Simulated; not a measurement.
## P: settings compared

The command:

```bash
dft run input.yaml --threads 1 --pin off --max-ram 2560MiB --backend cpu --events-out ev --progress --plain --runs-dir out
```

The input file (plane waves):

```yaml
crystal:
  lattice:
    - [6.08788816, 0.0, 0.0]
    - [0.0, 6.08788816, 0.0]
    - [0.0, 0.0, 4.4106663]
  atoms:
    - { symbol: P, position: [0.75, 0.25, 0.0] }
    - { symbol: P, position: [0.25, 0.75, 0.0] }
  symmetry: { tolerance: 0.0003 }
kpoints:
  mp_grid: { grid: [3, 3, 4], shift: [0, 0, 0] }
magnetization:
  spin_polarized: false
scf:
  occupations: { method: fermi_dirac }
hamiltonian:
  pseudopotentials: { kind: paw }
  xc: pbe
basis:
  ecutwfc: 420
output:
  forces: true
  stress: true
  eigenvalues: true
  write_density: true
  write_potential: true
  elf: true
  volumetric_format: npy
```

Origin of the cell: a database entry, scaled a little.

The smearing width isn't typed, so it takes its default of 0.1 eV.

Output of this run (shortened):

```
Pseudopotentials: kind: paw
Pseudopotential: P, paw, valence charge 5, recommended cutoff 420 eV (normal), P.paw
Functional definition: PBE
  exchange = pbe_x(kappa = kappa, mu = beta*pi^2/3)
  correlation = pbe_c(beta = beta)
Crystal: 2 atoms, lattice volume = 163.470 Å³
Basis set: ecut = 420 eV, 3227 PW (Γ), exchange–correlation on 90×90×60 points (8 copies of the dense FFT grid, shifted against one another)
Bands: 9, of which v1, the nominal top of the filled ones, is band 5 counted from 1 (4 counted from 0)
Symmetry: 32 space group operations
Space group: P4/mmm (ITA 123), of the structure as read, at distance tolerance 1.6e-3 Å
k-points: 9 of 36
Initial density: superposition of atomic densities (neutral atoms: chi_scale 0, normalization atom), corrected by the library's trained network
Functional: x = pbe(κ = 0.804, μ = 0.219515), c = pbe(β = 0.066725)
SCF iter   1: F=—  HF=-1502.916159 eV  Δρ=1.80e-3  dr2=1.16e-2
SCF iter   2: F=—  HF=-1502.916279 eV  Δρ=9.20e-4  dr2=2.30e-3
SCF iter   3: F=—  HF=-1502.916171 eV  Δρ=6.14e-4  dr2=8.66e-4
SCF iter   4: F=—  HF=-1502.915992 eV  Δρ=1.39e-4  dr2=4.71e-5
SCF iter   5: F=—  HF=-1502.916006 eV  Δρ=1.19e-5  dr2=2.47e-7
SCF iter   6: F=-1502.916007 eV  HF=-1502.916007 eV  Δρ=1.70e-6  dr2=5.90e-9
WARN: The input density's exchange-correlation potential varies sharply where the density is thin. Do not read a vacuum level from v_tot or v_xc, or from such a field of the output density. O […]
SCF 1 converged in 6 iterations: F = -1502.916007 eV  dr2 = 5.90e-9
SCF converged after 6 iterations
Free energy (F): -1502.916007 eV
Harris-Foulkes:  -1502.916007 eV  (|F-HF|=9.12e-9)
Internal energy: -1502.657597 eV  (E = F + TS)
E sigma→0 (E₀):  -1502.786802 eV
Entropy (-TS):   -0.258410 eV (-129.205 meV/atom)
Fermi energy:    -2.839774 eV
--- Per-component energies (eV) ---
  E_band       = -64.487963
  E_kinetic    = 123.782227
  E_local      = -283.137162  (includes V_loc(G=0)·N_el)
  E_nonlocal   = 67.238517
  E_hartree    = 73.612481
  E_xc         = -110.551572
  E_vxc        = -104.765918  (∫ρ·V_xc dr)
  E_paw        = -1138.291999  (= ΣΔE_a)
  E_vpaw       = -14.831113  (= ΣTr[D̂ρ^β])
  E_aug_tail   = 0.000007  (compensation charges beyond the density's cutoff)
  E_ewald      = -235.310096
  E_smearing   = -0.258410  (= −TS)
  Σ components = -1502.916007   (vs F -1502.916007, Δ=0.00e0)
--- Forces (eV/Å), atoms counted from 1 ---
  atom   1  P      0.000000     0.000000     0.000000
  atom   2  P      0.000000     0.000000     0.000000
  max |Σ_I F_I| component: 0.00e0 eV/Å
--- Stress (GPa, compression-positive) ---
       -3.558723       0.000000       0.000000
        0.000000      -3.558723       0.000000
        0.000000       0.000000      -2.517391
  P = ⅓ Tr σ = -3.2116 GPa (-32.116 kbar)
```

The same input was run again with these changes:

1. `kpoints.mp_grid.shift` [0, 0, 0] → [0.5, 0.5, 0.5]
2. `scf.eigensolver.kind` default → davidson; `scf.occupations.method` fermi_dirac → gaussian; `scf.occupations.width` default → 0.1; `basis.ecutwfc` 420 → "44.1 Ry"
3. `basis.ecutwfc` 420 → "40.4 Ry"
4. `magnetization` { spin_polarized: false } → { spin_polarized: true, spin_orbit: true }; `hamiltonian.pseudopotentials` { kind: paw } → { kind: nc }; `scf.max_iter` default → 80; typed moments: none

```json
{"run": "base", "end": "converged", "SCF iterations": "6", "P (GPa)": "-3.21", "max force component (eV/Å)": "0.000", "moment (μB)": "–", "ΔE(σ→0) (meV/atom)": "0"}
{"run": "1", "end": "converged", "SCF iterations": "6", "P (GPa)": "-3.42", "max force component (eV/Å)": "0.000", "moment (μB)": "–", "ΔE(σ→0) (meV/atom)": "-45.68"}
{"run": "2", "end": "converged", "SCF iterations": "6", "P (GPa)": "-3.43", "max force component (eV/Å)": "0.000", "moment (μB)": "–", "ΔE(σ→0) (meV/atom)": "-5.22"}
{"run": "3", "end": "converged", "SCF iterations": "6", "P (GPa)": "-3.21", "max force component (eV/Å)": "0.000", "moment (μB)": "–", "ΔE(σ→0) (meV/atom)": "-0.23"}
{"run": "4", "end": "input refused", "SCF iterations": "0", "P (GPa)": "–", "max force component (eV/Å)": "–", "moment (μB)": "–", "ΔE(σ→0) (meV/atom)": "–"}
```

Energies are compared only where functional, datasets, charge and starting cell are the same.

Caveats of the base run: the exchange-correlation potential is rough where the density is thin; the k mesh is coarse if the cell is a metal.

The base run ran for 1.4 s on 1 thread of Intel(R) Xeon(R) 6975P-C (Granite Rapids) (shared host), peak memory 0.37 GiB, from the program's own first density.
